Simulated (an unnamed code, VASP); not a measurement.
# TiH: VASP beside the unnamed code

```
Ti H
1.0
     2.94749    0.00000    0.00000
     0.00000    2.94749    0.00000
     0.00000    0.00000    4.56814
Ti H
2 2
Cartesian
  0.0000 1.4737 0.0000
  1.4737 0.0000 2.2841
  0.0000 0.0000 3.4261
  0.0000 0.0000 1.1420
```

The cell comes from a database or a generator and needn't be the stable form of this composition.

Alike in both runs: task single point; functional HSE(alpha, omega); k mesh 5 × 5 × 3; occupations fermi-dirac, width 0.05 eV; no spin polarisation.

|  | VASP | unnamed code |
| --- | --- | --- |
| version | VASP 6.6.1 | unnamed code |
| potentials or method | VASP PAW PBE potentials, release 64 (Ti_sv, H) | unnamed-code PAW |
| plane-wave cutoff (eV) | 520 | 420 |
| valence electrons in the cell | 26 | 26 |

VASP gave:

```
gap on the k mesh at the Fermi level (eV)       : none
pressure (GPa)                                  : 0.1
largest component of the traceless stress (GPa) : 0.42
```

Estimate the unnamed code's values.

gap on the k mesh at the Fermi level (eV): none; pressure (GPa): 0.2; largest component of the traceless stress (GPa): 0.40.

A gap of «none» marks a metal or a gap that the smearing closes.

Caveats: the k mesh is coarse (spacing up to 0.46 Å⁻¹), so the values aren't converged, least of all with exact exchange; the PAW data sets were made with another functional, which shifts forces and pressure a little (VASP); the PAW data sets come from PBE, with cores solved anew for the run's functional, which leaves a small shift of forces and pressure (unnamed code); the thresholds are loose for stress (unnamed code).

How long it took:

- unnamed code: 6.8 s of wall time on 1 NVIDIA H100 GPU, with 2 threads of an AMD EPYC 7R13 (Zen 3).

Each run was timed once on a host shared with other jobs, which can slow it. A time includes anything else that the run computed. The unnamed code was a development build.
